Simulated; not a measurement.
Crystal: BaMn2P2.

```
Ba Mn P
1.0
    -2.01850    2.01850    6.53050
     2.01850   -2.01850    6.53050
     2.01850    2.01850   -6.53050
Ba Mn P
1 2 2
Direct
  0.00000 0.00000 0.00000
  0.25000 0.75000 0.50000
  0.75000 0.25000 0.50000
  0.64300 0.64300 0.00000
  0.35700 0.35700 0.00000
```

```yaml
Program: an electronic-structure code
Task: relaxation of cell and atoms
Functional: LDA
Potentials_or_basis: built-in PAW
Cutoff: "420 eV (not typed: the program's choice for these potentials)"
k_mesh: 9 × 9 × 9
Occupations: fermi-dirac, width 0.05 eV
Spin: collinear spin, ferromagnetic start
Starting_moments: "[0.0, 4.0, 4.0, 0.0, 0.0] μB"
```

At the start: volume 21.29 Å³/atom.

Question: How do energy, volume and symmetry change on relaxing?

Answer: It ends after 8 steps and the volume is 17.26 Å³/atom (-18.9 %); space group I4/mmm (No. 139, to 0.05 Å); moment 2.30 μB per cell.

Step by step:
| step | energy change (eV) | largest force (eV/Å) | volume (Å³) |
| --- | --- | --- | --- |
| 1 | 0.0000 | 2.0292 | 106.43 |
| 2 | -1.3314 | 1.5937 | 93.96 |
| 3 | -1.5599 | 1.4251 | 83.07 |
| 4 | -1.7752 | 0.1495 | 85.51 |
| 5 | -1.7823 | 0.0443 | 86.82 |
| 6 | -1.7840 | 0.0314 | 86.38 |
| 7 | -1.7844 | 0.0030 | 86.30 |
| 8 | -1.7822 | 0.0026 | 86.30 |

Final structure:
```yaml
crystal:
  lattice:
    - [-1.86592, 1.86592, 6.19643]
    - [1.86592, -1.86592, 6.19643]
    - [1.86592, 1.86592, -6.19643]
  atoms:
    - { symbol: Ba, position: [0.00000, 0.00000, 0.00000] }
    - { symbol: Mn, position: [0.25000, 0.75000, 0.50000] }
    - { symbol: Mn, position: [0.75000, 0.25000, 0.50000] }
    - { symbol: P, position: [0.65352, 0.65352, 0.00000] }
    - { symbol: P, position: [0.34648, 0.34648, 0.00000] }
```

Caveat: the volume moved by over 15 %; the plane-wave basis is chosen anew once the cell has moved, so the energies of steps on either side of that aren't comparable; the volume moved by -19 % from the deposited cell, more than functionals usually miss; only a ferromagnetic start was run, and an antiferromagnetic order may lie lower in energy; the PAW data sets come from PBE, with cores solved anew for the run's functional, which leaves a small shift of forces and pressure.

Time and hardware: the LDA cell relaxation behind this (5 atoms in its input) took 5.1 min of wall time on 2 threads of Intel Xeon at 2.5 GHz (Skylake/Cascade Lake), with a peak memory of 0.71 GiB. The command was `dft run input.yaml --threads 2 --pin off --max-ram 5632MiB --backend cpu --events-out ev --progress --plain --runs-dir out`. The host was shared with other jobs. The program was a development build.
